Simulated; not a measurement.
## AgAu3: Grüneisen parameters and expansion

All numbers below come from DFT PBE, scalar-relativistic, plane waves, PAW. Cutoff 420 eV, 10×10×10 k-points (Γ-centred), Fermi-Dirac smearing of 0.15 eV. No spin polarisation. Phonons by linear response, acoustic sum rule imposed.

Relaxed structure:
```
Ag Au
1.0
     4.15194    0.00000    0.00000
     0.00000    4.15194    0.00000
     0.00000    0.00000    4.15194
Ag Au
1 3
Direct
  0.50000 0.50000 0.50000
  0.50000 0.00000 0.00000
  0.00000 0.50000 0.00000
  0.00000 0.00000 0.50000
```

In a metal, frequencies depend on the k mesh and the smearing, soft modes most. Spin–orbit coupling is left out, which can shift energies with elements as heavy as these.

Phonons on a 2×2×2 q mesh at 0.98, 1 and 1.02 times the equilibrium volume give γ = −d ln ν/d ln V, modes matched by rank. The cell has V = 71.57 Å³ with 4 atoms and B = 127 GPa. Points of the mesh (fractions of the reciprocal vectors) with their weights out of 8; the acoustic modes at Γ are left out:

```csv
q,weight,ν (cm⁻¹),γ,degeneracy
0.00 0.00 0.00,1,79,3.07,3
0.00 0.00 0.00,1,90,3.20,3
0.00 0.00 0.00,1,143,2.92,3
0.00 0.00 -0.50,3,52,3.33,2
0.00 0.00 -0.50,3,58,3.48,2
0.00 0.00 -0.50,3,74,3.56,1
0.00 0.00 -0.50,3,85,3.44,1
0.00 0.00 -0.50,3,97,2.81,1
0.00 0.00 -0.50,3,106,3.34,2
0.00 0.00 -0.50,3,119,2.76,1
0.00 0.00 -0.50,3,123,3.04,2
0.00 -0.50 -0.50,3,53,3.19,1
0.00 -0.50 -0.50,3,56,2.00,1
0.00 -0.50 -0.50,3,57,2.93,2
0.00 -0.50 -0.50,3,76,3.69,2
0.00 -0.50 -0.50,3,79,3.90,1
0.00 -0.50 -0.50,3,108,3.05,1
0.00 -0.50 -0.50,3,112,3.12,1
0.00 -0.50 -0.50,3,119,3.05,1
0.00 -0.50 -0.50,3,132,2.87,2
-0.50 -0.50 -0.50,1,57,2.92,2
-0.50 -0.50 -0.50,1,59,1.90,3
-0.50 -0.50 -0.50,1,60,3.12,3
-0.50 -0.50 -0.50,1,140,3.00,1
-0.50 -0.50 -0.50,1,148,2.92,3
```

Problem. Work out the volume expansion coefficient at 50, 100, 300 and 800 K in Grüneisen's theory.

Solution. Each mode holds c = k_B x² eˣ/(eˣ − 1)², x = hcν/k_BT (k_B = 0.695 cm⁻¹/K). Weighted over the mesh, C_V = Σ c, γ̄ = Σ cγ/C_V and α_V = γ̄ C_V/(BV):
| T (K) | C_V (k_B a cell) | γ̄ | α_V (10⁻⁶/K) |
| --- | --- | --- | --- |
| 50 | 6.95 | 3.12 | 33.0 |
| 100 | 10.04 | 3.11 | 47.6 |
| 300 | 11.43 | 3.11 | 54.1 |
| 800 | 11.60 | 3.11 | 54.9 |

The classical limit of C_V is 3n = 12 k_B, less the 3/8 k_B of the three modes left out, which leaves C_V and α_V about 3 % low even at high temperature. All γ are positive, so the crystal expands at every temperature. For a cubic crystal the linear coefficient is a third of α_V. A mesh this coarse misses long acoustic waves, so the low-temperature rows are rough; B and γ are held at their static values, and the electrons' part is left out.

Problem. The zero-point energy of the cell, summed on a denser interpolated mesh, is 69.009, 64.936 and 60.983 meV at the three volumes. How far does it expand the lattice at 0 K?

Solution. P_zp = −dE_zp/dV = 8.026 meV / (2.863 Å³) × 0.16022 GPa Å³/meV = 0.449 GPa, so ΔV/V = P_zp/B = 0.35 %. This share is taken off a measured low-temperature volume before it is compared with a static calculation.

Cost: 6 runs of about 70 core-minutes in all, on Arm Neoverse V1 (shared hosts).